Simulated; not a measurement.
# LaPd3 under changes of volume

One of the cells (18.895 Å³/atom); the others are scaled copies at fixed shape and fractional positions:

```
La Pd
1.0
     4.22800    0.00000    0.00000
     0.00000    4.22800    0.00000
     0.00000    0.00000    4.22800
La Pd
1 3
Direct
  0.00000 0.00000 0.00000
  0.50000 0.50000 0.00000
  0.50000 0.00000 0.50000
  0.00000 0.50000 0.50000
```

```yaml
Program: an electronic-structure code
Functional: PBE
Potentials_or_basis: built-in PAW
Cutoff: "420 eV (not typed: the program's choice for these potentials)"
k_mesh: 6 × 6 × 6
Occupations: fermi-dirac, width 0.05 eV
Spin: no spin polarisation
```

```tsv
volume (Å³/atom)	energy over the lowest point (meV/atom)	pressure (GPa)
17.761	30.21	8.4
18.139	13.77	5.5
18.517	3.94	2.8
18.895	0.00	0.5
19.273	?	?
19.651	7.22	-3.5
20.029	17.28	-5.1
```

Problem. What does the run at 19.273 Å³/atom give?

Solution. Energy over the lowest point 1.28 meV/atom; pressure -1.6 GPa.

Worked out: A Birch-Murnaghan fit of order 3 (a polynomial in V^(-2/3)) to the other rows has its minimum at 18.99 Å³/atom with B0 = V·E''(V) = 108 GPa and B' = 4.9. It gives 1.29 meV/atom at 19.273 Å³/atom, against the run's 1.28, and -dE/dV = -1.6 GPa, against -1.6.

Energies are extrapolated to zero smearing.

Time and hardware: 7 timed runs behind this (PBE single point; inputs of 4 atoms) took 1.6 to 2.2 s of wall time each (median 1.7 s), on 2 threads of Arm Neoverse V1. Launch command: `dft run input.yaml --threads 2 --pin off --max-ram 5120MiB --backend cpu --events-out ev --progress --plain --runs-dir out`. The hosts were shared, and the program was a development build.
